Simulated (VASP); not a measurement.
NbRu:

```xyz
2
Lattice="3.0000 0.0000 0.0000 0.0000 3.0000 0.0000 0.0000 0.0000 3.3800" Properties=species:S:1:pos:R:3 pbc="T T T"
Ru    1.5000    1.5000    1.6900
Nb    0.0000    0.0000    0.0000
```

| Item | Value |
| --- | --- |
| Program | VASP 6.6.1 |
| Task | relaxation of cell and atoms |
| Functional | PBE |
| Potentials or basis | VASP PAW PBE potentials, release 64 (Ru_pv, Nb_sv) |
| Cutoff | 600 eV |
| k mesh | 11 × 11 × 10 |
| Occupations | fermi-dirac, width 0.05 eV |
| Spin | no spin polarisation |

At the start: pressure 13.2 GPa; volume 15.21 Å³/atom.

Question: Where does the relaxation end?

Answer: Over 12 steps the energy falls by 37.0 meV/atom and the volume is 15.99 Å³/atom (+5.1 %); space group P4/mmm (No. 123, to 0.05 Å).

The path:
```csv
step,energy change (eV),largest force (eV/Å),pressure (GPa),volume (Å³)
1,0.0000,0.0000,13.16,30.42
2,0.2625,0.0000,-22.41,36.25
3,-0.0645,0.0000,-0.77,32.11
4,-0.0647,0.0000,-0.39,32.05
5,-0.0647,0.0000,-0.15,32.02
6,-0.0717,0.0000,-0.17,32.01
7,-0.0739,0.0000,-0.13,32.00
8,-0.0740,0.0000,-0.11,32.00
9,-0.0740,0.0000,-0.11,32.00
10,-0.0740,0.0000,0.27,31.95
11,-0.0740,0.0000,0.03,31.98
12,-0.0740,0.0000,-0.01,31.98
```

Final structure:
```xyz
2
Lattice="3.0909 0.0000 0.0000 0.0000 3.0909 0.0000 0.0000 0.0000 3.3479" Properties=species:S:1:pos:R:3 pbc="T T T"
Ru    1.5454    1.5454    1.6740
Nb    0.0000    0.0000    0.0000
```

Timing: the PBE cell relaxation behind this (2 atoms in its input) needed 4.8 min on one MPI rank of AMD EPYC 9R45 (Zen 5). The command was `mpirun -np 1 vasp_std > vasp.out`. The host was shared with other jobs.
